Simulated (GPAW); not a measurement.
# TiZn3 (Pm-3m) in GPAW: single point with PBE

Aim: the single point of TiZn3 with PBE.

All numbers are computed with GPAW 26.7.0; they aren't measurements. Logs are shortened: lines on timing, memory, paths and dates and some standing lists are left out, and cuts for length are marked. The log counts tension as positive stress, the text compression.

**1. Starting point**

Symmetry: Pm-3m, No. 221, cubic system. Conventional cell: a = 3.881 Å, b = 3.881 Å, c = 3.881 Å, α = 90.00°, β = 90.00°, γ = 90.00°. Zn (site symmetry 4/mmm) has 8 Zn at 2.74 Å and 4 Ti at 2.74 Å as nearest neighbours. Ti (site symmetry m-3m) has 12 Zn at 2.74 Å as nearest neighbours.

The cell comes from a database or a generator and needn't be the stable form of this composition.

**2. Single point, PBE**

TiZn3.cif reads:

```cif
data_TiZn3
_cell_length_a 3.88083322
_cell_length_b 3.88083322
_cell_length_c 3.88083322
_cell_angle_alpha 90.00000000
_cell_angle_beta 90.00000000
_cell_angle_gamma 90.00000000
_space_group_name_H-M_alt 'P1'
_space_group_name_Hall 'P 1'
_space_group_IT_number 1
loop_
_space_group_symop_operation_xyz
'x,y,z'
loop_
_atom_site_label
_atom_site_type_symbol
_atom_site_symmetry_multiplicity
_atom_site_Wyckoff_symbol
_atom_site_fract_x
_atom_site_fract_y
_atom_site_fract_z
_atom_site_occupancy
Zn1 Zn 1 a 0.5000000000 0.0000000000 0.5000000000 1
Zn2 Zn 1 a 0.5000000000 0.5000000000 0.0000000000 1
Zn3 Zn 1 a 0.0000000000 0.5000000000 0.5000000000 1
Ti1 Ti 1 a 0.0000000000 0.0000000000 0.0000000000 1
```

Potentials or basis: GPAW PAW data sets (gpaw-data 1.2.1), pw.

The run is started by

```sh
OMP_NUM_THREADS=1 gpaw run TiZn3.cif -p 'mode=PW(600),xc=PBE,kpts={size:(7,7,7),gamma:True},occupations={name:fermi-dirac,width:0.05},nbands=40,convergence={density:1e-05,energy:1e-05},maxiter=150,txt=gpaw.txt' --properties efs -w gs.gpw
```

What it wrote:

```text
__  _  _
 | _ |_)|_||  |
 |__||  | ||/\| - 26.7.0

Input parameters:
  mode=PW(ecut=600.0),
  convergence={'density': 1e-05, 'energy': 1e-05},
  kpts=MonkhorstPack(size=[7, 7, 7], gamma=True),
  maxiter=150,
  nbands=40,
  occupations=Occupations(name='fermi-dirac', width=0.05),
  xc=XC(name='PBE')

Diagonalizing LCAO Hamiltonian
Converting LCAO to pw mode
   .---------.
  /|         |
 * |         |
 |Zn         |
 | |  Zn     |
 | .---------.
 |/    Zn   /
 Ti--------*

Atoms  # Å, Bohr magnetons
|   | symbol |        x |        y |        z |    initial magnetic moments |
|---|--------|----------|----------|----------|-----------------------------|
| 0 |     Zn | 1.940417 | 0.000000 | 1.940417 | ( 0.0000,  0.0000,  0.0000) |
| 1 |     Zn | 1.940417 | 1.940417 | 0.000000 | ( 0.0000,  0.0000,  0.0000) |
| 2 |     Zn | 0.000000 | 1.940417 | 1.940417 | ( 0.0000,  0.0000,  0.0000) |
| 3 |     Ti | 0.000000 | 0.000000 | 0.000000 | ( 0.0000,  0.0000,  0.0000) |

Unit cell  # Å
| periodic |        x |        y |        z |  lengths |    angles |
|----------|----------|----------|----------|----------|-----------|
|      yes | 3.880833 | 0.000000 | 0.000000 | 3.880833 | 90.000000 |
|      yes | 0.000000 | 3.880833 | 0.000000 | 3.880833 | 90.000000 |
|      yes | 0.000000 | 0.000000 | 3.880833 | 3.880833 | 90.000000 |

Number of symmetries: 48
Symmetry operations  # r_c * U_cc + t_c -> r_c
|    | kind |            matrix            |
|----|------|------------------------------|
|  0 |  E   |  1, 0, 0,  0, 1, 0,  0, 0, 1 |
|  1 |  σ   |  1, 0, 0,  0, 1, 0,  0, 0,-1 |
|  2 |  σ   |  1, 0, 0,  0, 0, 1,  0, 1, 0 |
|  3 |  C4  |  1, 0, 0,  0, 0, 1,  0,-1, 0 |
|  4 |  C4  |  1, 0, 0,  0, 0,-1,  0, 1, 0 |
|  5 |  σ   |  1, 0, 0,  0, 0,-1,  0,-1, 0 |
|  6 |  σ   |  1, 0, 0,  0,-1, 0,  0, 0, 1 |
|  7 |  C2  |  1, 0, 0,  0,-1, 0,  0, 0,-1 |
|  8 |  σ   |  0, 1, 0,  1, 0, 0,  0, 0, 1 |
|  9 |  C2  |  0, 1, 0,  1, 0, 0,  0, 0,-1 |
| 10 |  C3  |  0, 1, 0,  0, 0, 1,  1, 0, 0 |
| 11 |  S6  |  0, 1, 0,  0, 0, 1, -1, 0, 0 |
| 12 |  S6  |  0, 1, 0,  0, 0,-1,  1, 0, 0 |
| 13 |  C3  |  0, 1, 0,  0, 0,-1, -1, 0, 0 |
| 14 |  C4  |  0, 1, 0, -1, 0, 0,  0, 0, 1 |
| 15 |  S4  |  0, 1, 0, -1, 0, 0,  0, 0,-1 |
| 16 |  C3  |  0, 0, 1,  1, 0, 0,  0, 1, 0 |
| 17 |  S6  |  0, 0, 1,  1, 0, 0,  0,-1, 0 |
| 18 |  σ   |  0, 0, 1,  0, 1, 0,  1, 0, 0 |
| 19 |  C4  |  0, 0, 1,  0, 1, 0, -1, 0, 0 |
| 20 |  C2  |  0, 0, 1,  0,-1, 0,  1, 0, 0 |
| 21 |  S4  |  0, 0, 1,  0,-1, 0, -1, 0, 0 |
| 22 |  S6  |  0, 0, 1, -1, 0, 0,  0, 1, 0 |
| 23 |  C3  |  0, 0, 1, -1, 0, 0,  0,-1, 0 |
| 24 |  S6  |  0, 0,-1,  1, 0, 0,  0, 1, 0 |
| 25 |  C3  |  0, 0,-1,  1, 0, 0,  0,-1, 0 |
| 26 |  C4  |  0, 0,-1,  0, 1, 0,  1, 0, 0 |
| 27 |  σ   |  0, 0,-1,  0, 1, 0, -1, 0, 0 |
| 28 |  S4  |  0, 0,-1,  0,-1, 0,  1, 0, 0 |
| 29 |  C2  |  0, 0,-1,  0,-1, 0, -1, 0, 0 |
| 30 |  C3  |  0, 0,-1, -1, 0, 0,  0, 1, 0 |
| 31 |  S6  |  0, 0,-1, -1, 0, 0,  0,-1, 0 |
| 32 |  C4  |  0,-1, 0,  1, 0, 0,  0, 0, 1 |
| 33 |  S4  |  0,-1, 0,  1, 0, 0,  0, 0,-1 |
| 34 |  S6  |  0,-1, 0,  0, 0, 1,  1, 0, 0 |
| 35 |  C3  |  0,-1, 0,  0, 0, 1, -1, 0, 0 |
| 36 |  C3  |  0,-1, 0,  0, 0,-1,  1, 0, 0 |
| 37 |  S6  |  0,-1, 0,  0, 0,-1, -1, 0, 0 |
| 38 |  σ   |  0,-1, 0, -1, 0, 0,  0, 0, 1 |
| 39 |  C2  |  0,-1, 0, -1, 0, 0,  0, 0,-1 |
| 40 |  σ   | -1, 0, 0,  0, 1, 0,  0, 0, 1 |
| 41 |  C2  | -1, 0, 0,  0, 1, 0,  0, 0,-1 |
| 42 |  C2  | -1, 0, 0,  0, 0, 1,  0, 1, 0 |
| 43 |  S4  | -1, 0, 0,  0, 0, 1,  0,-1, 0 |
| 44 |  S4  | -1, 0, 0,  0, 0,-1,  0, 1, 0 |
| 45 |  C2  | -1, 0, 0,  0, 0,-1,  0,-1, 0 |
| 46 |  C2  | -1, 0, 0,  0,-1, 0,  0, 0, 1 |
| 47 |  i   | -1, 0, 0,  0,-1, 0,  0, 0,-1 |

BZ-sampling:
  Number of BZ points: 343
  Number of IBZ points: 20

  Monkhorst-Pack size: [7, 7, 7]
  Monkhorst-Pack shift: [0, 0, 0]

K-points  # in reciprocal-cell coordinates
|     |                                coordinates |     weight |
|-----|--------------------------------------------|------------|
|   0 | (  0.00000000,   0.00000000,   0.00000000) | 0.00291545 |
|   1 | (  0.14285714,   0.00000000,   0.00000000) | 0.01749271 |
|   2 | (  0.14285714,   0.14285714,   0.00000000) | 0.03498542 |
|   3 | (  0.14285714,   0.14285714,   0.14285714) | 0.02332362 |
|   4 | (  0.28571429,   0.00000000,   0.00000000) | 0.01749271 |
|   5 | (  0.28571429,   0.14285714,   0.00000000) | 0.06997085 |
|   6 | (  0.28571429,   0.14285714,   0.14285714) | 0.06997085 |
|   7 | (  0.28571429,   0.28571429,   0.00000000) | 0.03498542 |
|   8 | (  0.28571429,   0.28571429,   0.14285714) | 0.06997085 |
|   9 | (  0.28571429,   0.28571429,   0.28571429) | 0.02332362 |
| ... |                                            |            |
|  19 | (  0.42857143,   0.42857143,   0.42857143) | 0.02332362 |

Plane wave coefficients: 1965
Cutoff: 600.0 eV

Spin-components: 1 (collinear spins)
Bands:           40
Projectors:      24
Spin-degeneracy: 2
Datatype:        complex128

Parallelization:
  kpt:    1
  domain: 1
  band:   1

Density:
  Valence electrons: 48.0
  Components: 1
  Grid points: [24 24 24]
  Charge: 0.0  # |e|

Potential:
  Grid points: [24 24 24]

species:
  Zn:
    name:    Zinc
    Z:       30.0
    valence: 12
    core:    18
    charge:  0.0  # [|e|]
    compensation charges:
      type: gauss
      rc: 0.37  # [Å]
      lmax: 2
    cutoffs:
      filter: 2.14  # [Å]
      core: 2.28  # [Å]
    projectors
    | kind |    occ | energy [eV] | rcut [Å] |
    |------|--------|-------------|----------|
    |   4s |  2.000 |      -5.977 |    1.286 |
    |   4p |  0.000 |      -1.117 |    1.270 |
    |   3d | 10.000 |     -10.142 |    1.180 |
    |    s |        |      21.234 |    1.286 |
    |    p |        |      26.095 |    1.270 |
    |    d |        |      17.070 |    1.180 |

    Using partial waves for Zn as LCAO basis

  Ti:
    name:    Titanium
    Z:       22.0
    valence: 12
    core:    10
    charge:  0.0  # [|e|]
    compensation charges:
      type: gauss
      rc: 0.38  # [Å]
      lmax: 2
    cutoffs:
      filter: 2.23  # [Å]
      core: 1.02  # [Å]
    projectors
    | kind |    occ | energy [eV] | rcut [Å] |
    |------|--------|-------------|----------|
    |   3s |  2.000 |     -62.623 |    1.270 |
    |   4s |  2.000 |      -4.466 |    1.270 |
    |   3p |  6.000 |     -38.862 |    1.058 |
    |   4p |  0.000 |      -1.466 |    1.058 |
    |   3d |  2.000 |      -4.258 |    1.058 |
    |    d |        |      22.953 |    1.058 |

    Using partial waves for Ti as LCAO basis

Reference energy: -169807.994240  # eV

eigensolver:
  PPCG
  Converge bands: occupied
  niter=2

density mixing:
  MSR1-Mixer
  Pratt-step length: 0.05
  Maximum mixing coefficient: 0.75
  Old densities: 10
  SVD Regularization: 0.005
  Good broyden scale: 1.0
  Trust region scale: 1.0
  Backstep threshold: 4.0
  History deletion threshold: 6.0
  Fourier metric: weight=20.0, sigma=0.015

occupation numbers:
  Fermi-Dirac:
    width: 0.0500  # eV

poisson solver:
  ecut: 4800.0  # eV

xc functional:
  name: PBE with 2 nearest neighbor stencil

convergence criteria:
- Maximum integral of absolute [dens]ity change: 1e-05 electrons / valence electron
- Maximum [total energy] change in last 3 cyles: 1e-05 eV / valence electron
- Maximum integral of absolute [eigenst]ate change: 4e-08 eV^2 / valence electron
maximum number of iterations: 150

SCF iterations
|iter     | |      energy | eigst |  dens |
|---------|-|-------------|-------|-------|
|iter:   1| |  -11.887619 | +0.30 |       |
|iter:   2| |  -11.617559 | -1.53 | -1.32 |
|iter:   3| |  -11.044149 | -1.36 | -1.38 |
|iter:   4| |  -11.001236 | -2.48 | -1.76 |
|iter:   5| |  -11.001177 | -3.17 | -2.02 |
|iter:   6| |  -11.004554 | -3.25 | -2.39 |
|iter:   7| |  -11.004987 | -3.78 | -2.98 |
|iter:   8| |  -11.004998c| -6.07 | -3.81 |
|iter:   9| |  -11.005000c| -6.14 | -4.05 |
|iter:  10| |  -11.005000c| -7.87c| -4.98 |
|iter:  11| |  -11.005000c| -9.08c| -5.52c|

Converged in 11 steps
Energy contributions relative to reference atoms: (reference = -169807.994240)

Energy contributions:
  Kinetic:           0.115718
  Coulomb:           5.390445
  Zero:             -0.113245
  External:          0.000000
  Xc:              -16.383556
  Entropy:          -0.028724
  Spinorbit:         0.000000
  ----------------------------
  Free energy:     -11.019362
  Extrapolated:    -11.005000

dipole moment: (-19.830056, -19.830056, -19.830056)  # |e|*Ang

Fermi level: 7.453
Eigenvalues  # (at kpt = [0.000, 0.000, 0.000])
| band index |      eig [eV] | occ [0-2] |
|------------|---------------|-----------|
|          0 |       -49.239 |     2.000 |
|        ... |               |           |
|         14 |         0.885 |     2.000 |
|         15 |         0.885 |     2.000 |
|         16 |         1.090 |     2.000 |
|         17 |         1.166 |     2.000 |
|         18 |         1.166 |     2.000 |
|         19 |         1.166 |     2.000 |
[... 8 lines left out ...]
|         28 |        13.084 |     0.000 |
|         29 |        13.084 |     0.000 |
|        ... |               |           |
|         39 |        24.366 |     0.000 |

No gap
No difference between direct/indirect transitions

Forces  # eV/Ang
|        x |        y |        z |
|----------|----------|----------|
|  0.00000 |  0.00000 | -0.00000 |  # Zn   0
| -0.00000 | -0.00000 |  0.00000 |  # Zn   1
|  0.00000 |  0.00000 |  0.00000 |  # Zn   2
| -0.00000 | -0.00000 |  0.00000 |  # Ti   3

Stress tensor  # eV/Ang^3
|         x |         y |         z |
|-----------|-----------|-----------|
| -0.019237 |  0.000000 |  0.000000 |
|  0.000000 | -0.019237 |  0.000000 |
|  0.000000 |  0.000000 | -0.019237 |

# Writing to gs.gpw (mode='')
```

Run time: 27 s. Hardware: 1 thread of Intel Xeon Platinum 8488C (Sapphire Rapids), shared host; peak memory 0.19 GiB.

What came out:

```
Free energy            : -11.0194 eV
Pressure               : 3.1 GPa
Band gap on the k mesh : none (metal or under the smearing width)
```

Levels at points of the mesh, in eV from the Fermi level:
| k point | band 20 | band 21 | band 22 | band 23 | band 24 | band 25 | band 26 | band 27 | band 28 | band 29 |
| --- | --- | --- | --- | --- | --- | --- | --- | --- | --- | --- |
| (0.00, 0.00, 0.00) | -6.29 | -0.73 | -0.73 | 0.22 | 0.22 | 0.22 | 1.56 | 1.56 | 1.56 | 5.63 |
